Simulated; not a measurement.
## TiMo under changes of volume

One of the cells (15.989 Å³/atom); the others are scaled copies at fixed shape and fractional positions:

```
Mo Ti
1.0
     1.59357   -2.36042    0.00000
     1.59357    2.36042    0.00000
     0.00000    0.00000    4.25072
Mo Ti
1 1
Direct
  0.00000 0.00000 0.00000
  0.50000 0.50000 0.50000
```

The cell comes from a database or a generator and needn't be the stable form of this composition.

```yaml
Program: an electronic-structure code
Functional: LDA
Potentials_or_basis: all-electron LAPW, scalar-relativistic
Cutoff: 262 eV (chosen from the basis error)
Basis_error_allowed: 0.001 eV/atom
k_mesh: 10 × 10 × 6
Occupations: fermi-dirac, width 0.05 eV
Spin: no spin polarisation
```

```tsv
volume (Å³/atom)	energy over the lowest point (meV/atom)	pressure (GPa)
15.030	0.00	-0.6
15.350	5.45	-4.6
15.669	18.43	-8.2
15.989	38.20	-11.4
16.309	64.09	-14.3
16.629	?	?
16.948	131.91	-19.3
```

Problem. What does the run at 16.629 Å³/atom give?

Solution. Energy over the lowest point 95.51 meV/atom; pressure -17.0 GPa.

Worked out: A Birch-Murnaghan fit of order 3 (a polynomial in V^(-2/3)) to the other rows has its minimum at 14.97 Å³/atom, just outside them, with B0 = V·E''(V) = 199 GPa and B' = 3.8 at fixed shape and positions, which overstates the stiffness. It gives 95.56 meV/atom at 16.629 Å³/atom, against the run's 95.51, and -dE/dV = -17.0 GPa, against -17.0.

Energies are extrapolated to zero smearing.

Cost: 7 timed runs behind this (LDA single point; inputs of 2 atoms) needed 28 to 29 s of wall time each (median 28 s), on one thread of Arm Neoverse V2. Launch command: `dft run input.yaml --threads 1 --pin off --max-ram 3072MiB --backend cpu --events-out ev --progress --plain --runs-dir out`. The hosts were shared, and the program was a development build.
